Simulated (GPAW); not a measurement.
The system is Te.

```
Te
1.0
     2.30590    1.33131    1.69095
    -2.30590    1.33131    1.69095
     0.00000   -2.66263    1.69095
Te
1
Direct
  0.50000 0.50000 0.50000
```

This isn't the form of Te at room conditions, which is trigonal, of chains.

| Item | Value |
| --- | --- |
| Program | GPAW 26.7.0 |
| Task | relaxation of cell and atoms |
| Functional | BLYP |
| Potentials or basis | PAW data sets generated in the run's folder for this functional |
| Cutoff | 600 eV |
| Basis | pw |
| k mesh | 9 × 9 × 9 |
| Occupations | fermi-dirac, width 0.05 eV |
| Spin | no spin polarisation |

At the start: pressure 6.7 GPa; volume 31.15 Å³/atom.

Question: Where does the relaxation end?

Answer: Over 9 steps the energy falls by 87.7 meV/atom and the volume is 35.64 Å³/atom (+14.4 %); space group Pm-3m (No. 221, to 0.05 Å).

The path:
```
step  energy change (eV)  largest force (eV/Å)  pressure (GPa)  volume (Å³)
   1              0.0000                0.0000            6.68        31.15
   2             -0.0548                0.0000            3.29        32.93
   3             -0.0787                0.0000            0.41        35.01
   4             -0.0801                0.0000           -0.04        35.43
   5             -0.0816                0.0000           -0.34        35.75
   6             -0.0840                0.0000           -0.61        36.09
   7             -0.0861                0.0000           -0.57        36.12
   8             -0.0875                0.0000           -0.26        35.84
   9             -0.0877                0.0000           -0.03        35.64
```

Final structure:
```yaml
crystal:
  lattice:
    - [2.32718, 1.34360, 1.89962]
    - [-2.32718, 1.34360, 1.89962]
    - [0.00000, -2.68720, 1.89962]
  atoms:
    - { symbol: Te, position: [0.50000, 0.50000, 0.50000] }
```

Caveat: the real-space grid changes only in steps as the cell moves.

The BLYP cell relaxation behind this took 90 s on one thread of Arm Neoverse V1. The host was shared with other jobs.
